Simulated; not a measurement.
Level of theory: DFT PBE, scalar-relativistic, plane waves, PAW. All cells share a 420 eV cutoff and Γ-centred k meshes spaced about 0.3 Å⁻¹ or finer (0.25 for metals, 2π included). No spin polarisation.

All energies are static (0 K, no zero-point motion).

Two relaxed structures of GeS:

A. Space group Cmcm (No. 63), orthorhombic, a = 3.888 Å, b = 11.245 Å, c = 3.892 Å. Ge is surrounded by 1 S at 2.38 Å and 4 S at 2.75 Å; around S lie 1 Ge at 2.38 Å and 4 Ge at 2.75 Å.

B. Space group P-6m2 (No. 187), hexagonal, a = 3.492 Å, c = 23.776 Å. Around Ge on its first site lie 3 S at 2.43 Å; Ge on its second site is surrounded by 3 S at 2.43 Å; S on its first site has 3 Ge at 2.43 Å; S on its second site has 3 Ge at 2.43 Å.

Problem. Which is lower in energy, and by how much?

Solution. A is lower, by 6 meV/atom. A has space group Cmcm (No. 63), 21.3 Å³/atom and a gap of 0.62 eV on its mesh; B has space group P-6m2 (No. 187), 31.4 Å³/atom and a gap of 2.07 eV. Counting S atoms around Ge (those within 1.25 times the shortest such distance or 1.15 times the sum of covalent radii, 1.27 where that leaves under three; a plus sign parts nearer from farther groups), A has Ge 1+4 and B has Ge 3. Both come from trial cells of a structure search. A cell as deposited in COD, relaxed alike to GeS type, Pnma, lies 45 meV/atom below the lower of the two. A cell as deposited in COD relaxes into a close relative of A, in Pnma, 45 meV/atom below it.

No dispersion correction is applied, so the spacing and binding between layers, chains or molecules are poorly described (Cmcm, P-6m2), and this can change margins and order among such cells. Kohn–Sham gaps at this level usually fall short of measured ones. With atoms moved at random, B came back. A had no clear such test and can be a saddle point.

Cost: 4 of the runs behind this (PBE cell relaxation; inputs of 4 to 8 atoms) took 49 to 92 s of wall time each, on one thread of Arm Neoverse V2. Launch command: `dft run input.yaml --threads 1 --pin off --max-ram 2560MiB --backend cpu --events-out ev --progress --plain --runs-dir out`. The hosts were shared, so the times are rough. The program was a development build.
